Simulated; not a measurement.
# GdLu3Al12Pd8: frames of a relaxation, 1 Gd, 3 Lu on the 4 sites of Gd, cell and atoms relaxed

Computed with a plane-wave PAW code (scalar-relativistic, PAW set soft_2): PBE, collinear spin, 420 eV cutoff, k-mesh 4×4×4.

Positions in Å and forces in eV/Å; free energies count from the last frame, each frame in a plane-wave basis chosen at its own cell.

```
24
Lattice="-5.370 0.000 4.213 5.370 0.000 4.213 0.000 9.302 0.000" Properties=species:S:1:pos:R:3:forces:R:3 pbc="T T T" step=1 dE=0.120eV
Lu    0.026   -0.019    4.196   -0.138    0.129    0.021
Gd   -0.011   -0.031    0.012    0.102    0.238   -0.056
Lu    2.673    4.655    4.266   -0.021    0.012   -0.166
Lu   -2.650    4.642    4.179   -0.126    0.074    0.036
Al    2.665    0.018    2.124    0.046   -0.153   -0.235
Al   -2.677   -0.027    2.088    0.042    0.357    0.060
Al   -0.029    4.662    6.337    0.101   -0.098   -0.149
Al    0.008    4.657    2.045    0.044   -0.011    0.360
Al    1.352    2.330    2.081   -0.085    0.090    0.186
Al    1.340    2.305    6.310   -0.003    0.092   -0.103
Al   -1.333    6.998    6.303   -0.158    0.018   -0.074
Al   -1.346    6.955    2.118   -0.052   -0.004   -0.020
Al   -1.351    2.324    6.336    0.107    0.055   -0.286
Al   -1.315    2.336    2.121   -0.291   -0.174   -0.086
Al    1.323    7.006    6.332    0.074   -0.160   -0.199
Al    1.335    7.000    2.097    0.044   -0.075    0.069
Pd    5.372    3.093    4.182    0.017    0.222    0.156
Pd   -0.004    3.116    4.187    0.095    0.040    0.208
Pd   -2.696    7.744    4.173    0.218    0.004    0.381
Pd    2.717    7.741    4.185   -0.304   -0.111    0.191
Pd    2.700    1.568    4.213   -0.192    0.028    0.080
Pd   -2.712    1.573    4.212    0.342   -0.111   -0.061
Pd   -0.013    6.210    0.005    0.067   -0.269   -0.101
Pd    0.004    6.215    4.234    0.073   -0.192   -0.213
```

```
24
Lattice="-5.371 0.000 4.220 5.371 0.000 4.220 0.000 9.278 0.000" Properties=species:S:1:pos:R:3:forces:R:3 pbc="T T T" step=5 dE=0.000eV
Lu    0.000    0.002    4.214    0.001    0.000   -0.001
Gd    0.000    0.002   -0.006   -0.001   -0.001    0.000
Lu    2.681    4.642    4.214    0.005   -0.001    0.000
Lu   -2.680    4.641    4.214   -0.005    0.000    0.000
Al    2.685    0.002    2.104    0.003    0.000    0.001
Al   -2.685    0.002    2.104    0.000   -0.001   -0.001
Al    0.000    4.642    6.310    0.001    0.000    0.003
Al    0.001    4.641    2.118   -0.001    0.000   -0.003
Al    1.342    2.324    2.096    0.000    0.000    0.000
Al    1.342    2.324    6.332    0.001    0.000    0.000
Al   -1.342    6.959    6.332    0.000    0.001    0.001
Al   -1.342    6.958    2.096    0.002    0.003   -0.001
Al   -1.341    2.323    6.332   -0.001   -0.001    0.001
Al   -1.341    2.323    2.096    0.000    0.001   -0.001
Al    1.341    6.960    6.332    0.001    0.000    0.001
Al    1.342    6.960    2.096   -0.001    0.000    0.000
Pd    5.371    3.138    4.214   -0.001   -0.011    0.000
Pd    0.001    3.100    4.214    0.000    0.001    0.000
Pd   -2.653    7.718    4.214    0.000   -0.003    0.000
Pd    2.654    7.718    4.214   -0.001   -0.003    0.000
Pd    2.654    1.565    4.214   -0.001    0.002   -0.001
Pd   -2.653    1.565    4.214    0.000    0.002    0.000
Pd    0.000    6.145   -0.006    0.000    0.010    0.000
Pd    0.000    6.183    4.214    0.000   -0.001    0.000
```

Caveats: Gd without a U keeps its half-filled shell, but its 4f levels lie too near the Fermi level; open f or d shells may hold a state above the lowest.

Cost: the PBE cell relaxation behind this (24 atoms in its input) took 11 min of wall time on 8 threads of Intel Xeon Platinum 8259CL (Skylake/Cascade Lake), with a peak memory of 5.4 GiB. Command: `dft run input.yaml --threads 8 --pin off --max-ram 14336MiB --backend cpu --events-out ev --progress --plain --runs-dir out`. The host was shared, and the program was a development build.
